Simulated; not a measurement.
Deforming LuP

```xyz
2
Lattice="0.0000 2.7619 2.7619 2.7619 0.0000 2.7619 2.7619 2.7619 0.0000" Properties=species:S:1:pos:R:3 pbc="T T T"
Lu    0.0000    0.0000    0.0000
P     2.7619    2.7619    2.7619
```

Atom numbers follow the list: Lu1, P2.

The cell is the one relaxed in the Materials Project (mp-10192), not relaxed further here; entries there can be hypothetical.

Spin–orbit coupling is left out, though it moves levels of the heavy atoms by tenths of an eV or more.

Theory: DFT, LDA, all-electron LAPW, scalar-relativistic.

The runs use a Γ-centred 11×11×11 k mesh, Fermi–Dirac smearing of 0.03 eV, basis error target 0.5 meV/atom, no spin polarisation.

The unchanged cell is at -6.42 GPa.

In a metal, stresses and small energies carry noise from the k mesh.

x, y and z are the Cartesian axes of the cell as listed; fractional coordinates follow a strain, and an engineering shear is twice the off-diagonal strain component.

(1) With this change (z strained by +3 % at fixed volume), what becomes of the energy and stress?

(2) With this change (xy engineering shear strain of +2 %), what becomes of the energy and stress?

(3) With this change (atom 2 (P) moved by (0.1414, 0.1414, 0.0000) Å), what becomes of the energy and stress and forces?

(4) What force constant does this one finite step give for P2 along its displacement (all its periodic images move with it)?

## Answers

(1) Energy change +14 meV/atom; stress change (xx, yy, zz, yz, xz, xy) 2.69, 2.69, -4.15, 0.00, 0.00, 0.00 GPa, compression positive.

(2) Energy change +1 meV/atom; stress change (xx, yy, zz, yz, xz, xy) 0.02, 0.02, -0.02, 0.00, 0.00, -1.01 GPa, compression positive.

(3) Energy change +50 meV/atom; stress change (xx, yy, zz, yz, xz, xy) 2.36, 2.36, -0.05, 0.00, 0.00, -0.75 GPa, compression positive; change of the force on P2 (-0.712, -0.712, 0.000) eV/Å.

(4) k = −ΔF·u/|u|² = 5.03 eV/Å², so the force pulls the atom back.

Timing: 4 timed runs behind this (inputs of 2 atoms) took 19 s to 2.1 min of wall time each, on one thread of Arm Neoverse V2 (where recorded). Launch command: `dft run input.yaml --threads 1 --pin off --max-ram 2048MiB --backend cpu --events-out ev --progress --plain --runs-dir out`. Some hosts were shared, so the times are rough. The program was a development build.
